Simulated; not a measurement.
A series in volume scale on WS2

Periodic Kohn-Sham DFT of a crystal at fixed atoms, scaled to volume_scale times the given cell; pressure positive in compression, energy less spherical unpolarised free atoms, largest_vzz the field gradient of largest size among the nuclei. The results are calculated, by an electronic-structure code.

The cell before it is scaled or strained (space group R3m, No. 160):
```
WS2
1.0
      1.5790     0.9116     6.1633
     -1.5790     0.9116     6.1633
      0.0000    -1.8233     6.1633
W S
1 2
Direct
  0.00000 0.00000 0.00000
  0.75030 0.75030 0.75030
  0.58100 0.58100 0.58100
```

Settings of every row: method frozen-core PAW; functional PBE; relativity scalar; k mesh 13x13x13; filling fermi-dirac; smearing width 0.08 eV; wave cutoff 420 eV; paw set soft_2.

Atom start moment: 0 on all atoms.

Limits: a layered crystal: even scaling strains the bonds within the layers, so this curve is stiffer than the crystal under pressure; field gradient without spin-orbit coupling on heavy atoms; no spin-orbit coupling on heavy atoms.

```
row  volume scale  V (Å³/atom)  pressure (GPa)  largest V_zz (1e21 V/m^2)
  1          0.94       16.679          16.997                    -18.641
  2          0.96       17.034          12.417                    -18.188
  3          0.98       17.389               ?                          ?
  4          0.99       17.566           6.391                    -17.534
  5             1       17.744           4.585                    -17.325
  6          1.01       17.921           2.871                    -17.117
  7          1.02       18.099           1.244                    -16.911
  8          1.04       18.454          -1.763                    -16.515
  9          1.06       18.808          -4.471                     -16.13
```

Question: what pressure and largest V_zz should row 3 give?

Worked fit of pressure. Take u = (V_r/V)^(2/3) − 1 with V_r = 17.832 Å³ an atom, which is twice the finite (Eulerian) strain; such expansions in the strain, on which the Birch-Murnaghan equation of state is built, carry the rest volume and the bulk modulus. The shown rows have u = 0.04557, 0.03099, 0.01007, 0.0033, -0.00331, -0.00986, -0.0226, -0.0349. Least squares give pressure = 3.7223 + 258.269 × u + 696.71 × u² + 632 × u³ GPa; a parabola predicts inner rows, each left out in turn, worse (root mean square 0.01 against 0.005 GPa). The rows lie off it by -0.001, 0.003, -0.003, 0.003, -0.004, 0.001, 0.003, -0.001. The pressure vanishes at u = -0.0150, or V = 18.24 Å³ an atom, and there the bulk modulus at fixed shape and fractions is B = −V dP/dV = (2/3)(1 + u) dP/du = 156 GPa. Letting shape and atoms relax would as a rule lower it, by much in layered, chain or molecular crystals. The withheld row has u = 0.01691, so the fit gives 3.7223 + 258.269 × (0.01691) + 696.71 × (0.01691)² + 632 × (0.01691)³ = 8.292 GPa.

The calculation gave 8.295 GPa. The fit lies 0.003 GPa (0.014 % of the column's range) below it; its largest miss of a shown row is 0.004 GPa.

Worked fit of largest V_zz. Take t = volume scale − 1. The shown rows have t = -0.06, -0.04, -0.01, 0, 0.01, 0.02, 0.04, 0.06. Least squares give largest V_zz = −17.3239 + 20.922 × t − 17.12 × t² 1e21 V/m^2; a straight line predicts inner rows, each left out in turn, worse (root mean square 0.02 against 0.0011 1e21 V/m^2). The rows lie off it by 0.000, 0.000, 0.001, -0.001, -0.001, 0.001, -0.001, 0.000. The withheld row has t = -0.02, so the fit gives −17.3239 + 20.922 × (-0.02) − 17.12 × (-0.02)² = -17.749 1e21 V/m^2.

The calculation gave -17.749 1e21 V/m^2. The fit meets it to the printed digit.

Time and hardware: 9 timed runs behind this (inputs of 3 atoms) needed 10 to 52 s of wall time each (median 22 s), on one thread of various Arm Neoverse and Intel Xeon processors. Launch command: `dft run input.yaml --threads 1 --pin off --max-ram 4096MiB --backend cpu --events-out ev --progress --plain --runs-dir out`. The hosts were shared, so the times are rough. The program was a development build.
